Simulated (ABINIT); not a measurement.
ZrPbO3 in ABINIT: the effect of functional

ZrPbO3:

```
Pb Zr O
1.0
     4.20893    0.00000    0.00000
     0.00000    4.20893    0.00000
     0.00000    0.00000    4.20893
Pb Zr O
1 1 3
Direct
  0.50000 0.50000 0.50000
  0.00000 0.00000 0.00000
  0.00000 0.50000 0.00000
  0.00000 0.00000 0.50000
  0.50000 0.00000 0.00000
```

The cell is a database's computed one.

Alike in all runs:

| Item | Value |
| --- | --- |
| Program | ABINIT 10.8.3 (patched build) |
| Task | band structure |
| k mesh | 6 × 6 × 6 |
| Occupations | fermi-dirac, width 0.05 eV |
| Spin | no spin polarisation |

Task: One run gave: gap on the mesh 2.16 eV; pressure -11.5 GPa. Which functional did it use?
A. r2SCAN
B. LDA
C. PBEsol

Result: B.

```tsv
functional	potentials or basis	cutoff	gap on the mesh (eV)	pressure (GPa)
LDA	JTH PAW LDA v2.0	626 eV	2.16	-11.5
PBEsol	JTH PAW PBE v2.0	626 eV	2.18	-7.7
r2SCAN	JTH PAW PBE v2.0	762 eV	2.74	-6.3
```

Caveats: spin-orbit coupling is left out, which as a rule narrows the gap of such compounds by several tenths of an eV; the PAW data sets were made with another functional, which shifts forces and pressure a little (some runs).

Runs at the PBE level aren't shown here.

Wall-clock times with 5 atoms in the input: LDA band structure, 3.4 min; PBEsol band structure, 4.9 min; r2SCAN band structure, 18 min. They ran on one thread of AMD EPYC 7R43 (Zen 3). Launch command: `abinit run.abi > log 2>&1`. Each time covers all that its run computed. The hosts were shared, so the times are rough.
